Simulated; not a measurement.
# TiGeSb: straining the crystal, uniaxial strain along c

The task here is to estimate one member of a computed series from the others.

Method: DFT PBEsol, scalar-relativistic, plane waves, PAW.

2 further runs of the same task are left out: 2 set aside as unsound or not needed.

## The system as given

The structure is tetragonal, space group P4/nmm (No. 129). Conventional cell: a = 3.674 Å, b = 3.674 Å, c = 8.146 Å, α = 90.00°, β = 90.00°, γ = 90.00°. Ti (site symmetry 4mm) has 4 Ge at 2.73 Å and 5 Sb at 2.83 to 3.00 Å in its first shell of neighbours. Ge (site symmetry -4m2) has 4 Ge at 2.60 Å and 4 Ti at 2.73 Å in its first shell of neighbours. Around Sb (site symmetry 4mm) lie 5 Ti at 2.83 to 3.00 Å and 4 Sb at 3.21 Å.

Structure file:

```
Ti Ge Sb
1.0
     3.67434    0.00000    0.00000
     0.00000    3.67434    0.00000
     0.00000    0.00000    8.14575
Ti Ge Sb
2 2 2
Cartesian
  1.8372 0.0000 2.0170
  0.0000 1.8372 6.1288
  0.0000 0.0000 0.0000
  1.8372 1.8372 0.0000
  1.8372 0.0000 5.0194
  0.0000 1.8372 3.1264
```

This cell was relaxed beforehand with the same method: volume 18.33 Å³/atom, gap on the mesh none (metal).

Set-up of the first run:

The input, input.yaml:

```yaml
crystal:
  lattice:
    - [3.6743383621, 0.0, 0.0]
    - [0.0, 3.6743383621, 0.0]
    - [0.0, 0.0, 8.1457479624]
  atoms:
    - { symbol: Ti, position: [0.5, 0.0, 0.2476095394] }
    - { symbol: Ti, position: [0.0, 0.5, 0.7523904606] }
    - { symbol: Ge, position: [0.0, 0.0, 0.0] }
    - { symbol: Ge, position: [0.5, 0.5, 0.0] }
    - { symbol: Sb, position: [0.5, 0.0, 0.6161977772] }
    - { symbol: Sb, position: [0.0, 0.5, 0.3838022228] }
basis:
  ecutwfc: 420
kpoints:
  mp_grid: { grid: [10, 10, 6] }
hamiltonian:
  xc: pbesol
scf:
  occupations: { method: gaussian, width: 0.1 }
output:
  forces: true
  stress: true
  eigenvalues: true
```

The run is started by

```console
$ dft run input.yaml --threads 1 --pin off --max-ram 2560MiB --backend cpu --events-out ev --progress --plain --runs-dir out
```

Among the steps run: Reference cell for the strains; Strain -2.0 %; Strain +2.0 %; At -4.0 %; At +4.0 %; The cell strained by -6.0 %; At +6.0 %.

One of the session's tables, all rows but one given; the rest of the session is left out.

Lengths are those of the vectors of the cell that was run; stresses in GPa:

| strain (%) | ΔE (meV/atom) | a (Å) | b (Å) | c (Å) |
| --- | --- | --- | --- | --- |
| -6.0 | 47.4 | 3.725 | 3.725 | 7.657 |
| -4.0 | 20.3 | 3.705 | 3.705 | 7.820 |
| -2.0 | ? | ? | ? | ? |
| +0.0 | 0.0 | 3.674 | 3.674 | 8.146 |
| +2.0 | 4.6 | 3.661 | 3.661 | 8.309 |
| +4.0 | 17.3 | 3.649 | 3.649 | 8.472 |
| +6.0 | 36.9 | 3.638 | 3.638 | 8.634 |

Estimate the missing values for strain (%) = -2.0.

Worked estimate for «ΔE (meV/atom)». A straight line through the neighbours (-4.0, 20.3) and (0.0, 0.0) gives 20.3 + (0.0 − 20.3) × (-2.0 + 4.0) / (0.0 + 4.0) = 10.2; a parabola fitted to 4 rows on both sides gives 4.9.

**Answer.** ΔE (meV/atom): 4.8; a (Å): 3.689; b (Å): 3.689; c (Å): 7.983. In «ΔE (meV/atom)» the line misses by +5.4 and the parabola by +0.1.

ΔE is over the unstrained cell. Stress in GPa, positive in compression, on the Cartesian axes of the input. 

Wall times with 6 atoms in the input: PBEsol single point, 31 s on one thread of Arm Neoverse V1; PBEsol cell relaxation (7 runs), 2.2 to 3.3 min each on one thread of Arm Neoverse V2. The times give a sense of scale, and aren't a controlled comparison. The hosts were shared with other jobs. The program was a development build.
